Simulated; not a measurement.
CuSiO3:

```
Cu Si O
1.0
     8.95814    0.00000    0.00000
     0.00000    2.86025    0.00000
     0.00000    0.00000    4.91824
Cu Si O
2 2 6
Direct
  0.00000 0.00000 0.50000
  0.50000 0.00000 0.50000
  0.25000 0.50000 0.12214
  0.75000 0.50000 0.87786
  0.75000 0.00000 0.05477
  0.25000 0.00000 0.94523
  0.09725 0.50000 0.30434
  0.90275 0.50000 0.69566
  0.40275 0.50000 0.30434
  0.59725 0.50000 0.69566
```

The cell is a database's computed one.

Base run:

```yaml
Program: an electronic-structure code
Functional: PBEsol
Potentials_or_basis: built-in PAW
Cutoff: 420 eV
Density_cutoff: 1680 eV
k_mesh: 3 × 9 × 6
Occupations: fermi-dirac, width 0.05 eV
Spin: no spin polarisation
```

Its results: band gap on the k mesh none (metal or under the smearing width); pressure -3.2 GPa; largest force 0.596 eV/Å.

**Question.** The run is repeated on the same cell with these changes: functional from PBEsol to r2SCAN; cutoff from 420 eV to 500 eV; density cutoff from 1680 eV to 2000 eV. What comes out?

**Answer.** Band gap on the k mesh none (metal or under the smearing width); pressure -4.4 GPa; largest force 0.445 eV/Å.

Caveats: the run has no spin polarisation; semilocal functionals often make such compounds metallic where correlation or magnetic order opens a gap, which also shifts bond lengths; the PAW data sets come from PBE, with cores solved anew for the run's functional, which leaves a small shift of forces and pressure.

Not every run made on this cell is shown here.

Wall time of the runs with 10 atoms in the input: PBEsol band structure, 34 s; r2SCAN band structure, 59 s. They ran on 4 threads of AMD EPYC 7571. Launch command: `dft run input.yaml --threads 4 --pin off --max-ram 11264MiB --backend cpu --events-out ev --progress --plain --runs-dir out`. Each time covers all that its run computed. The hosts were shared with other jobs. The program was a development build.
